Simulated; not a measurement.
# Notes on AlTl₂F₅

```
Tl Al F
1.0
     4.96479    4.06659    0.00000
     4.96479   -4.06659    0.00000
     0.00000    0.00000   -7.36329
Tl Al F
4 2 10
Direct
  0.49000 0.09000 0.00000
  0.51000 0.91000 0.50000
  0.09000 0.49000 0.00000
  0.91000 0.51000 0.50000
  0.00000 0.00000 0.75000
  0.00000 0.00000 0.25000
  0.23000 0.77000 0.75000
  0.77000 0.23000 0.25000
  0.77000 0.23000 0.75000
  0.23000 0.77000 0.25000
  0.03300 0.03300 0.00000
  0.96700 0.96700 0.50000
  0.19000 0.19000 0.71000
  0.81000 0.81000 0.21000
  0.19000 0.19000 0.29000
  0.81000 0.81000 0.79000
```

Level: r2SCAN, no spin polarisation; 500 eV; 4×4×4 Γ-centred mesh; fermi-dirac occupations (width 0.1 eV); the program, fixed geometry.

Problem. Where is the largest force?

Solution. The largest is on F7 (and as large on other atoms): 1.32 eV/Å, components (0.00, -1.32, 0.00). It makes 0° with the line to a nearest neighbour, Al5 at 1.87 Å, pointing towards it.

Problem. What is the band gap?

Solution. The gap is 4.32 eV, indirect (the least direct gap found is 4.45 eV). A semilocal functional usually gives too small a gap.

Problem. Is it stable against the elements?

Solution. -2.86 eV an atom against the elements' usual phases (free molecules for gases, crystals otherwise, with no correction for O₂ or N₂), so it is bound against them; other compounds may still compete. Relaxing would lower it.

Problem. Is the cell too large or too small?

Solution. The pressure is -4.4 GPa (compression positive), so with the atoms held at these fractions the cell would first shrink; the forces are large, so a full relaxation may end otherwise. The principal stresses -6.5, -4.7, -2.1 GPa differ, so its shape would change too.

Problem. Which orbitals make up the band edges?

Solution. Within 0.7 eV of the edges, the states project mainly on Tl s (56 %) and F p (40 %) below the gap and on Tl p (86 %) above it.

Origin: a database entry at a rescaled volume. Caveats: no spin-orbit coupling, which can shift this gap by tenths of an eV.

Timing: the run behind this (16 atoms in its input) took 43 s of wall time on one thread (processor not recorded). The program was a development build.
